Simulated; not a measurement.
**YSi2 under pressure: fit and missing row**

YSi2, P6/mmm, a = 4.062 Å, c = 3.902 Å. The structure is a COD entry; whether it is the stable form wasn't checked. The program: PBEsol, PAW, 420 eV, Γ-centred 12×12×12 mesh on 3 atoms, Gaussian smearing 0.10 eV; no spin polarisation. Cell and atoms are relaxed at each pressure, and no other structure is tried, so the rows at high pressure may lie past a change of phase.

| V (Å³/atom) | P (GPa) |
| --- | --- |
| ? | 59.99 |
| 15.023 | 29.99 |
| 16.384 | 15.00 |
| 17.241 | 8.00 |
| 18.014 | 3.03 |
| 18.592 | 0.00 |
| 19.264 | -2.99 |

**Question.** Take V0 = 18.592 Å³/atom, fit the third-order Birch–Murnaghan form to the other rows, and predict the missing volume.

**Answer.** With the Eulerian strain f = ½[(V0/V)^(2/3) − 1] and y = P/[3f(1 + 2f)^(5/2)], the form is the line y = B0 + 1.5 B0 (B0′ − 4) f. Rows (f, y): 0.07635, 91.8; 0.04397, 92.1; 0.02579, 91.2; 0.01064, 90.1; -0.01170, 90.4. Means f = 0.02901, y = 91.120; Σ(Δf)² = 0.004470, ΣΔfΔy = 0.09464; the slope is their ratio. y = 90.51 + 21.17 f GPa, so B0 = 90.5 GPa and B0′ = 4 + 2 × (21.17)/(3 × 90.51) = 4.16. P = 59.99 GPa is met at f = 0.12360 (y = 93.13), so V = V0 (1 + 2f)^(−3/2) = 13.348 Å³/atom. The run gave 13.218 Å³/atom, so the fit is 0.130 Å³/atom too high, 2.2 % of the span of the series, against an rms of 0.007 Å³/atom on the fitted rows. The row lies outside the fitted range. A fourth-order term fitted to the same rows gives P = 62.23 GPa at this row's volume (the line 63.05, the run 59.99), which recovers part of the miss.

Cost: 7 of the runs behind this (inputs of 3 atoms) took 20 to 43 s of wall time each (median 27 s), on one thread of Arm Neoverse N1 or Intel Xeon Platinum 8375C (Ice Lake). Among them: PBEsol cell relaxation, 43 s. Launch command: `dft run input.yaml --threads 1 --pin off --max-ram 2560MiB --backend cpu --events-out ev --progress --plain --runs-dir out`. The hosts were shared, so the times are rough. The program was a development build.
